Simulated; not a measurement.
## K₄BeP₂, a database entry at a rescaled volume

```xyz
7
Lattice="5.6767 0.0000 0.0000 -2.8384 4.9162 0.0000 0.0000 -3.2775 8.5104" Properties=species:S:1:pos:R:3 pbc="T T T"
P     0.0000    0.0000    2.0131
P     2.8384    1.6387    6.4972
K     0.0000    3.2775    1.1052
K     2.8384   -1.6387    7.4052
K     0.0000    0.0000    5.3263
K     2.8384    1.6387    3.1841
Be    0.0000    0.0000    0.0000
```

Level: PBE, no spin polarisation; 420 eV; 6×6×6 Γ-centred mesh; fermi-dirac occupations (width 0.1 eV); the program, fixed geometry.

(1) Which element gives electrons and which takes them?

(2) What is the character of the valence top and the conduction bottom?

(3) What is the formation energy?

(4) What is the band gap?

(5) What does the stress say?

Origin: a database entry at a rescaled volume.

Answers

(1) Bader charges in e: K +0.74, Be +1.42, P -2.18. In the mean Be gives up most and P takes most.

(2) Within 0.7 eV of the edges, the states project mainly on P p (88 %) below the gap and on K s (62 %) and P s (20 %) above it.

(3) -0.40 eV an atom against the elements' usual phases (free molecules for gases, crystals otherwise, with no correction for O₂ or N₂), so it is bound against them; other compounds may still compete. Relaxing would lower it.

(4) The gap is 1.04 eV, indirect (the least direct gap found is 1.07 eV).

(5) The pressure is -0.7 GPa (compression positive), so with the atoms held at these fractions the cell would first shrink.

Run time: the run behind this (7 atoms in its input) took 65 s on one thread (processor not recorded). The program was a development build.
